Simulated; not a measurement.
# In2Ni3Se2 (R-3m): a series of runs

Runs on In2Ni3Se2. Level: PBE. Tasks: single point.

Program: an electronic-structure code. These are calculated values, not measurements. Logs are shortened: lines on timing, memory, paths and dates and some standing lists are left out, and cuts for length are marked.

## Step 1: Starting point

The structure is trigonal, space group R-3m (No. 166). The conventional cell has a = 5.420 Å, b = 5.420 Å, c = 14.152 Å, α = 90.00°, β = 90.00°, γ = 120.00°. In (site symmetry -3m) is surrounded by 6 Ni at 2.71 Å and 2 Se at 3.07 Å. In (site symmetry -3m) has 6 Ni at 2.83 Å and 6 Se at 3.21 Å as nearest neighbours. Se (site symmetry 3m) is surrounded by 3 Ni at 2.27 Å. Ni (site symmetry 2/m) is surrounded by 2 Se at 2.27 Å.

The cell comes from a database or a generator and needn't be the stable form of this composition.

## Step 2: Single point, PBE

The input, input.yaml:

```yaml
crystal:
  lattice:
    - [2.7100825649, 1.5646668984, 4.7174557328]
    - [-2.7100825649, 1.5646668984, 4.7174557328]
    - [0.0, -3.1293337967, 4.7174557328]
  atoms:
    - { symbol: In, position: [0.5, 0.5, 0.5] }
    - { symbol: In, position: [0.0, 0.0, 0.0] }
    - { symbol: Se, position: [0.71720852, 0.71720852, 0.71720852] }
    - { symbol: Se, position: [0.28279148, 0.28279148, 0.28279148] }
    - { symbol: Ni, position: [0.5, 0.0, 0.0] }
    - { symbol: Ni, position: [0.0, 0.5, 0.0] }
    - { symbol: Ni, position: [0.0, 0.0, 0.5] }
hamiltonian:
  xc: pbe
  pseudopotentials: { kind: paw }
kpoints:
  mp_grid: { grid: [6, 6, 6] }
scf:
  occupations: { method: fermi_dirac, width: 0.05 }
output:
  forces: true
  stress: true
  eigenvalues: true
```

Potentials or basis: built-in PAW.

Run with:

```console
dft run input.yaml --threads 4 --pin off --max-ram 11264MiB --backend cpu --events-out ev --progress --plain --runs-dir out
```

What it wrote:

```text
Warning: RAYON_NUM_THREADS=4 ignored (pool sized by the plan → 4); use --threads N
Engine: dft, x86_64-unknown-linux-gnu
Pseudopotentials: kind: paw
Pseudopotential: In, paw, valence charge 13, recommended cutoff 420 eV (normal), In.paw
Pseudopotential: Se, paw, valence charge 16, recommended cutoff 420 eV (normal), Se.paw
Pseudopotential: Ni, paw, valence charge 18, recommended cutoff 420 eV (normal), Ni.paw
Functional definition: PBE
  parameter kappa = 0.804
  parameter beta = 0.06672455060314922
  exchange = pbe_x(kappa = kappa, mu = beta*pi^2/3)
  correlation = pbe_c(beta = beta)
Crystal: 7 atoms, lattice volume = 120.023 Å³
Basis set: ecut = 420 eV, 2343 PW (Γ), exchange–correlation on 80×80×80 points (8 copies of the dense FFT grid, shifted against one another)
Bands: 68, of which v1, the nominal top of the filled ones, is band 56 counted from 1 (55 counted from 0)
Symmetry: 12 space group operations
Space group: R-3m (ITA 166), of the structure as read, at distance tolerance 4.9e-5 Å
k-points: 32 of 216
Non-local potential: In, projectors of the file, l = 0: 2, l = 1: 2, l = 2: 2, l = 3: 2
Non-local potential: Se, projectors of the file, l = 0: 2, l = 1: 2, l = 2: 3, l = 3: 1
Non-local potential: Ni, projectors of the file, l = 0: 3, l = 1: 2, l = 2: 3, l = 3: 1
PAW form: soft (Blöchl's): semilocal exchange-correlation on the pseudo side does not see the compensation charge
PAW one-centre angular grid: In, 590 points (default); XC on 64 Gauss nodes
PAW one-centre angular grid: Se, 590 points (default); XC on 64 Gauss nodes
PAW one-centre angular grid: Ni, 590 points (default); XC on 64 Gauss nodes
Initial density: superposition of atomic densities (neutral atoms: chi_scale 0, normalization atom), corrected by the library's trained network
Initial wavefunctions: pseudopotential atomic-orbital guess
Functional: x = pbe(κ = 0.804, μ = 0.2195149727645171), c = pbe(β = 0.06672455060314922)
SCF iter   1: F=—  HF=-39655.195666 eV  |F-HF|=—  |Δ(HF+E_count)|=         —  Δρ=4.51e-3  dr2=1.19e-2  ethr=1.77e-3  ⟨swp⟩=5.9  Hψ=7908  notcnv=0  defer=8
preconditioner: auto → Kerker (q_TF=auto, 2.697 Å⁻¹)  [metal: Δε(μ)=0.015 eV  Ē_g=11.375 eV  σ=0.050 eV  W_gap=0.08  n_scr=46 (ndim 8)  ℏωp=27.9 eV  f_vac=0.000  D(μ)=4.55/eV (n_scr^D=32)]
SCF iter   2: F=—  HF=-39655.193099 eV  |F-HF|=—  |Δ(HF+E_count)|=   2.57e-3  Δρ=1.95e-3  dr2=4.11e-3  ethr=1.06e-5  ⟨swp⟩=2.0  Hψ=3906  notcnv=0  defer=79
SCF iter   3: F=—  HF=-39655.192263 eV  |F-HF|=—  |Δ(HF+E_count)|=   8.36e-4  Δρ=4.63e-4  dr2=6.15e-4  ethr=3.67e-6  ⟨swp⟩=1.8  Hψ=2301  notcnv=0  defer=79
SCF iter   4: F=—  HF=-39655.192114 eV  |F-HF|=—  |Δ(HF+E_count)|=   1.49e-4  Δρ=1.42e-4  dr2=5.99e-5  ethr=5.49e-7  ⟨swp⟩=2.0  Hψ=2810  notcnv=0  defer=79
SCF iter   5: F=—  HF=-39655.192095 eV  |F-HF|=—  |Δ(HF+E_count)|=   1.92e-5  Δρ=1.18e-4  dr2=1.72e-5  ethr=5.35e-8  ⟨swp⟩=2.0  Hψ=3478  notcnv=0  defer=79
SCF iter   6: F=—  HF=-39655.192091 eV  |F-HF|=—  |Δ(HF+E_count)|=   3.74e-6  Δρ=2.37e-5  dr2=1.16e-6  ethr=1.54e-8  ⟨swp⟩=2.0  Hψ=3405  notcnv=0  defer=79
SCF iter   7: F=—  HF=-39655.192091 eV  |F-HF|=—  |Δ(HF+E_count)|=   7.50e-8  Δρ=1.39e-5  dr2=1.91e-7  ethr=1.03e-9  ⟨swp⟩=2.0  Hψ=3132  notcnv=0  defer=79
SCF iter   8: F=-39655.192091 eV  HF=-39655.192091 eV  |F-HF|=3.67e-8  |Δ(HF+E_count)|=   1.78e-8  Δρ=5.01e-6  dr2=3.61e-8  ethr=8.93e-11  ⟨swp⟩=8.8  Hψ=9883  notcnv=0
SCF 1 converged in 8 iterations: F = -39655.192091 eV  dr2 = 3.61e-8
SCF converged after 8 iterations
Free energy (F): -39655.192091 eV
Harris-Foulkes:  -39655.192091 eV  (|F-HF|=3.67e-8)
Internal energy: -39655.156114 eV  (E = F + TS)
E sigma→0 (E₀):  -39655.174102 eV
Entropy (-TS):   -0.035977 eV (-5.140 meV/atom)
Fermi energy:    13.441888 eV
--- Per-component energies (eV) ---
  E_band       = -1699.227380
  E_kinetic    = 1579.077292
  E_local      = -20007.938575  (includes V_loc(G=0)·N_el)
  E_nonlocal   = 1465.652518
  E_hartree    = 8879.929915
  E_xc         = -895.346205
  E_vxc        = -725.684970  (∫ρ·V_xc dr)
  E_paw        = -17035.440997  (= ΣΔE_a)
  E_vpaw       = -1770.166370  (= ΣTr[D̂ρ^β])
  E_aug_tail   = 0.000464  (compensation charges beyond the density's cutoff)
  E_ewald      = -13641.090526
  E_smearing   = -0.035977  (= −TS)
  E_closure    = 0.000000  (closes the sum)
  Σ components = -39655.192091   (vs F -39655.192091, Δ=0.00e0)
--- Forces (eV/Å), atoms counted from 1 ---
  atom   1  In    -0.00000000    -0.00000000     0.00000000
  atom   2  In    -0.00000000    -0.00000000     0.00000000
  atom   3  Se     0.00000000    -0.00000000    -0.40190246
  atom   4  Se    -0.00000000     0.00000000     0.40190246
  atom   5  Ni     0.00000000     0.00000000     0.00000000
  atom   6  Ni     0.00000000     0.00000000     0.00000000
  atom   7  Ni    -0.00000000    -0.00000000     0.00000000
  max |Σ_I F_I| component: 1.01e-18 eV/Å
--- Stress (GPa, compression-positive) ---
        2.909582       0.000000       0.000000
        0.000000       2.909582       0.000000
        0.000000       0.000000       3.522232
  P = ⅓ Tr σ = 3.1138 GPa (31.138 kbar)
--- Band table (eV; the first three rows and the last of 32) ---
  k-point 0: bands = ["-89.7117", "-89.7063", "-89.7063", "-50.4613", "-50.4317", "-50.4317", "-49.9901", "-49.9847", "-49.9847", "-49.9579", "-49.9535", "-49.9535", "-34.9392", "-34.9392", "-34.9375", "-34.9375", "-34.9263", "-34.9263", "-34.9254", "-34.9254", "-34.9166", "-34.9163", "-1.5157", "-1.2062", "-1.2062", "-1.1560", "-1.1560", "-1.0768", "-1.0587", "-0.9901", "-0.9901", "-0.9536", "-0.9536", "0.1347", "6.7789", "7.5795", "8.0548", "8.0548", "8.8711", "9.3363", "10.0909", "10.0909", "10.8909", "10.8909", "11.1403", "11.5060", "11.5060", "11.6324", "11.8693", "11.8693", "11.9677", "11.9677", "12.0728", "12.3023", "12.3023", "12.8870", "13.1025", "13.1025", "13.6393", "13.8972", "17.0505", "17.0505", "18.5685", "18.5685", "18.7128", "21.6333", "23.4493", "23.4493"]
  k-point 1: bands = ["-89.7114", "-89.7066", "-89.7063", "-50.4594", "-50.4333", "-50.4316", "-49.9885", "-49.9840", "-49.9828", "-49.9594", "-49.9559", "-49.9539", "-34.9391", "-34.9391", "-34.9376", "-34.9376", "-34.9263", "-34.9263", "-34.9254", "-34.9254", "-34.9166", "-34.9163", "-1.4300", "-1.2307", "-1.2015", "-1.1502", "-1.1493", "-1.0693", "-1.0513", "-0.9889", "-0.9883", "-0.9593", "-0.9580", "0.0855", "6.6762", "7.6038", "7.8029", "8.0834", "8.7834", "9.2704", "9.7627", "10.2125", "10.8530", "10.9052", "11.0942", "11.3304", "11.5288", "11.5696", "11.6309", "11.7278", "11.9820", "12.0818", "12.0956", "12.3983", "12.5234", "13.0808", "13.3060", "13.4131", "14.0241", "14.7835", "17.2639", "17.4572", "17.6337", "18.7082", "18.7493", "21.1398", "22.8794", "22.9761"]
  k-point 2: bands = ["-89.7106", "-89.7075", "-89.7063", "-50.4548", "-50.4376", "-50.4315", "-49.9866", "-49.9798", "-49.9779", "-49.9640", "-49.9624", "-49.9544", "-34.9388", "-34.9388", "-34.9378", "-34.9378", "-34.9263", "-34.9261", "-34.9257", "-34.9255", "-34.9166", "-34.9163", "-1.3250", "-1.2392", "-1.1923", "-1.1355", "-1.1344", "-1.0897", "-1.0385", "-0.9899", "-0.9732", "-0.9631", "-0.8353", "-0.1074", "6.4998", "7.1558", "7.7357", "8.2066", "8.8993", "9.1659", "9.2769", "10.2083", "10.6765", "10.8923", "10.8999", "11.0733", "11.4399", "11.5065", "11.7002", "11.9915", "11.9943", "12.0572", "12.2159", "12.3156", "12.9476", "13.2864", "13.5418", "14.4092", "14.6347", "16.1827", "16.8235", "17.1604", "17.6006", "19.3572", "19.6580", "20.8141", "21.4107", "22.4314"]
  k-point 31: bands = ["-89.7117", "-89.7063", "-89.7063", "-50.4612", "-50.4317", "-50.4317", "-49.9901", "-49.9847", "-49.9847", "-49.9579", "-49.9535", "-49.9535", "-34.9384", "-34.9384", "-34.9381", "-34.9381", "-34.9264", "-34.9264", "-34.9254", "-34.9254", "-34.9167", "-34.9162", "-1.2681", "-1.2119", "-1.1913", "-1.1913", "-1.1143", "-1.1143", "-0.9937", "-0.9937", "-0.9878", "-0.9878", "-0.6636", "-0.3438", "5.7479", "7.5475", "8.3696", "8.3696", "8.9572", "8.9572", "9.2772", "10.0362", "10.7484", "10.8247", "10.8247", "11.0131", "11.0131", "11.1745", "11.8780", "11.8780", "12.0607", "12.2854", "12.2854", "12.8863", "13.3822", "13.3822", "13.9052", "13.9052", "15.4676", "16.7745", "17.1227", "17.3655", "17.3655", "19.0287", "19.3526", "19.3526", "20.1990", "20.1990"]
```

Wall time 7 s (4 threads of Intel Xeon Platinum 8175M at 2.50GHz (Skylake/Cascade Lake), shared host); peak memory 0.74 GiB.

Results:

- Free energy: -39655.1921 eV
- Pressure: 3.1 GPa
- Largest force: 0.402 eV/Å
- Band gap on the k mesh: none (metal or under the smearing width)

Forces on the atoms (eV/Å):
```
In   0.000  0.000  0.000
In   0.000  0.000  0.000
Se   0.000  0.000 -0.402
Se   0.000  0.000  0.402
Ni   0.000  0.000  0.000
Ni   0.000  0.000  0.000
Ni   0.000  0.000  0.000
```

Levels at points of the mesh, in eV from the Fermi level:
| k point | band 53 | band 54 | band 55 | band 56 | band 57 | band 58 | band 59 | band 60 |
| --- | --- | --- | --- | --- | --- | --- | --- | --- |
| (0.00, 0.00, 0.00) | -1.37 | -1.14 | -1.14 | -0.55 | -0.34 | -0.34 | 0.20 | 0.46 |
| (0.00, 0.00, -0.50) | -1.19 | -1.18 | -0.25 | -0.08 | 0.83 | 0.83 | 1.91 | 2.46 |
| (0.00, -0.50, -0.50) | -1.05 | -0.89 | -0.83 | -0.59 | 0.96 | 1.09 | 2.36 | 3.28 |
| (-0.50, -0.50, -0.50) | -1.16 | -0.56 | -0.06 | -0.06 | 0.46 | 0.46 | 2.03 | 3.33 |

Caveat: the run has no spin polarisation. With open d or f shells a metallic result of PBE can be an artefact of self-interaction; +U or a hybrid may open a gap.

## Step 3: Single point, PBE, collinear spin, ferromagnetic start

Changes to input.yaml since step 2:

```diff
@@ -10,5 +10,5 @@
     - { symbol: Se, position: [0.28279148, 0.28279148, 0.28279148] }
-    - { symbol: Ni, position: [0.5, 0.0, 0.0] }
-    - { symbol: Ni, position: [0.0, 0.5, 0.0] }
-    - { symbol: Ni, position: [0.0, 0.0, 0.5] }
+    - { symbol: Ni, position: [0.5, 0.0, 0.0], spin: 1.0 }
+    - { symbol: Ni, position: [0.0, 0.5, 0.0], spin: 1.0 }
+    - { symbol: Ni, position: [0.0, 0.0, 0.5], spin: 1.0 }
 hamiltonian:
@@ -16,2 +16,4 @@
   pseudopotentials: { kind: paw }
+magnetization:
+  spin_polarized: true
 kpoints:
```

Potentials or basis: built-in PAW.

Run with:

```console
dft run input.yaml --threads 4 --pin off --max-ram 11264MiB --backend cpu --events-out ev --progress --plain --runs-dir out
```

It took 24 s on 4 threads of Intel Xeon Platinum 8175M at 2.50GHz (Skylake/Cascade Lake), shared host; peak memory 0.9 GiB.

The run converged. Its results:

```
Free energy            : -39655.1921 eV
Pressure               : 3.1 GPa
Largest force          : 0.402 eV/Å
Band gap on the k mesh : none (metal or under the smearing width)
Net moment             : 0.00 μB per cell
Absolute moment        : 0.00 μB per cell
```

Forces in eV/Å, atoms in the order of the input:
```
In   0.000  0.000  0.000
In   0.000  0.000  0.000
Se   0.000  0.000 -0.402
Se   0.000  0.000  0.402
Ni   0.000  0.000  0.000
Ni   0.000  0.000  0.000
Ni   0.000  0.000  0.000
```

Stress tensor (GPa, compression positive):
```
2.91 0.00 0.00
0.00 2.91 0.00
0.00 0.00 3.52
```

Levels at points of the mesh, in eV from the Fermi level:
Spin up:
```csv
k point,band 52,band 53,band 54,band 55,band 56,band 57,band 58,band 59,band 60,band 61
"(0.00, 0.00, 0.00)",-1.47,-1.37,-1.14,-1.14,-0.55,-0.34,-0.34,0.20,0.46,3.61
"(0.00, 0.00, -0.50)",-1.38,-1.19,-1.18,-0.25,-0.08,0.83,0.83,1.91,2.46,2.97
"(0.00, -0.50, -0.50)",-1.24,-1.05,-0.89,-0.83,-0.59,0.96,1.09,2.36,3.28,3.77
"(-0.50, -0.50, -0.50)",-1.16,-1.16,-0.56,-0.06,-0.06,0.46,0.46,2.03,3.33,3.68
```
Spin down:
```tsv
k point	band 53	band 54	band 55	band 56	band 57	band 58	band 59	band 60
(0.00, 0.00, 0.00)	-1.37	-1.14	-1.14	-0.55	-0.34	-0.34	0.20	0.46
(0.00, 0.00, -0.50)	-1.19	-1.18	-0.25	-0.08	0.83	0.83	1.91	2.46
(0.00, -0.50, -0.50)	-1.05	-0.89	-0.83	-0.59	0.96	1.09	2.36	3.28
(-0.50, -0.50, -0.50)	-1.16	-0.56	-0.06	-0.06	0.46	0.46	2.03	3.33
```

Caveat: the starting moments weren't kept.
